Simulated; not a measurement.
Input of a run:

The input input:

```
crystal:
  lattice:
    - [2.2633308437, 1.3067346719, 7.7058774315]
    - [-2.2633308437, 1.3067346719, 7.7058774315]
    - [0.0, -2.6134693437, 7.7058774315]
  atoms:
    - { symbol: Bi, position: [0.5, 0.5, 0.5] }
    - { symbol: Tl, position: [0.0, 0.0, 0.0] }
    - { symbol: Te, position: [0.25, 0.25, 0.25] }
    - { symbol: Te, position: [0.75, 0.75, 0.75] }
hamiltonian:
  xc: hse06
  pseudopotentials: { kind: paw }
kpoints:
  mp_grid: { grid: [6, 6, 6] }
  band_path:
    path:
      - [[0.0, 0.0, 0.0], [0.5, 0.0, 0.0], [0.5, 0.1858374287, -0.1858374287]]
      - [[0.8141625713, 0.5, 0.1858374287], [0.5, 0.5, 0.5], [0.0, 0.0, 0.0], [0.3429187143, 0.0, -0.3429187143]]
      - [[0.6570812857, 0.3429187143, 0.0], [0.5, 0.5, 0.0], [0.6570812857, 0.6570812857, 0.1858374287], [0.5, 0.5, 0.5]]
      - [[0.5, 0.0, 0.0], [0.8141625713, 0.3429187143, 0.3429187143]]
    npoints: 4
scf:
  occupations: { method: fermi_dirac, width: 0.05 }
  n_extra_bands: 10
output:
  forces: true
  stress: true
  eigenvalues: true
  fatbands: false
```

Question: Estimate the largest force.

Answer: 1.028 eV/Å.

Question: What does it give for the band gap along the path?

Answer: 0.45 eV, indirect (least direct gap 0.56 eV).

Question: Predict the band gap on the k mesh.

Answer: 0.45 eV, indirect (least direct gap 0.56 eV).

Levels at the corners of the path, in eV from the valence-band top:
```csv
point,band 27,band 28,band 29,band 30,band 31,band 32,band 33,band 34
Γ,-2.18,-1.44,-1.44,0.00,0.56,0.83,0.83,4.52
L,-3.31,-2.60,-2.54,-2.44,2.31,2.50,3.64,3.66
B1,-3.65,-2.96,-2.03,-1.64,1.79,1.99,3.01,4.47
B,-3.65,-2.96,-2.03,-1.64,1.79,1.99,3.01,4.47
Z,-1.63,-1.63,-1.58,-1.01,1.27,1.27,1.77,3.08
Γ,-2.18,-1.44,-1.44,0.00,0.56,0.83,0.83,4.52
X,-3.94,-2.78,-2.38,-1.01,1.01,2.60,2.79,4.81
Q,-3.94,-2.78,-2.38,-1.01,1.01,2.60,2.79,4.81
F,-3.69,-1.67,-1.54,-0.29,0.45,0.85,0.94,3.33
P1,-3.62,-2.38,-1.75,-0.92,1.01,1.23,1.83,3.44
Z,-1.63,-1.63,-1.58,-1.01,1.27,1.27,1.77,3.08
L,-3.31,-2.60,-2.54,-2.44,2.31,2.50,3.64,3.66
P,-3.62,-2.38,-1.75,-0.92,1.01,1.23,1.83,3.44
```

Caveat: spin-orbit coupling is left out, which as a rule narrows the gap of such compounds by several tenths of an eV; the cell's inner coordinates are idealised or old, which leaves forces on the atoms; the PAW data sets come from PBE, with cores solved anew for the run's functional, which leaves a small shift of forces and pressure.

Cost: a run of the HSE06 band structure behind this (4 atoms in its input) needed 5 min (wall time) on one NVIDIA H100 GPU, with 2 threads of AMD EPYC 7R13 (Zen 3). The host was shared, and the program was a development build.
